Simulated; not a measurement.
Theory: DFT PBE, scalar-relativistic, plane waves, PAW. Settings: cutoff 420 eV, Γ-centred meshes spaced at most about 0.3 Å⁻¹ (2π included), Gaussian smearing. No spin polarisation.

These are static total energies at zero pressure.

Compare these two cells of AlIn2N3, each relaxed at this level.

A.

```
CELL_PARAMETERS angstrom
5.14533 -2.96138 0.00000
5.14533 2.96138 0.00000
0.00000 0.00000 5.50021
ATOMIC_POSITIONS crystal
Al 0.34114 0.65886 0.98922
Al 0.65886 0.34114 0.48922
In 0.98838 0.33541 0.98725
In 0.66459 0.01162 0.98725
In 0.01162 0.66459 0.48725
In 0.33541 0.98838 0.48725
N 0.96921 0.33293 0.38539
N 0.66707 0.03079 0.38539
N 0.03079 0.66707 0.88539
N 0.33293 0.96921 0.88539
N 0.36829 0.63171 0.33750
N 0.63171 0.36829 0.83750
```

B.

```
CELL_PARAMETERS angstrom
-1.69572 5.12842 2.41904
1.69572 -5.12842 2.41904
1.69572 5.12842 -2.41904
ATOMIC_POSITIONS crystal
Al 0.87704 0.87704 0.00000
In 0.53989 0.87679 0.66310
In 0.21369 0.87679 0.33690
N 0.67151 0.17151 0.50000
N 0.25219 0.09984 0.15235
N 0.94749 0.09984 0.84765
```

Question: Which is lower in energy, and by how much?

Answer: A is lower, by 35 meV/atom. A has Al and In ordered on wurtzite sites, space group Cmc2_1 (No. 36), 14.0 Å³/atom and a gap of 0.88 eV on its mesh; B has Al and In ordered on zinc blende sites, space group Imm2 (No. 44), 14.0 Å³/atom and a gap of 0.48 eV. In A, around Al lie 4 N at 1.91–1.92 Å; around In lie 4 N at 2.18–2.19 Å; N on a site of symmetry 1 has 1 Al at 1.91 Å and 3 In at 2.18–2.19 Å; 1 more site not described. In B, Al has 4 N at 1.90–1.97 Å; In has 4 N at 2.16–2.20 Å; N on a site of symmetry mm2 has 2 Al at 1.97 Å and 2 In at 2.20 Å; 1 more site not described. Origin: A, reached from a Materials Project cell; B, invented, then shaken at random and relaxed again.

Kohn–Sham gaps at this level usually fall short of measured ones. Cells relaxed within their symmetry can be saddle points.
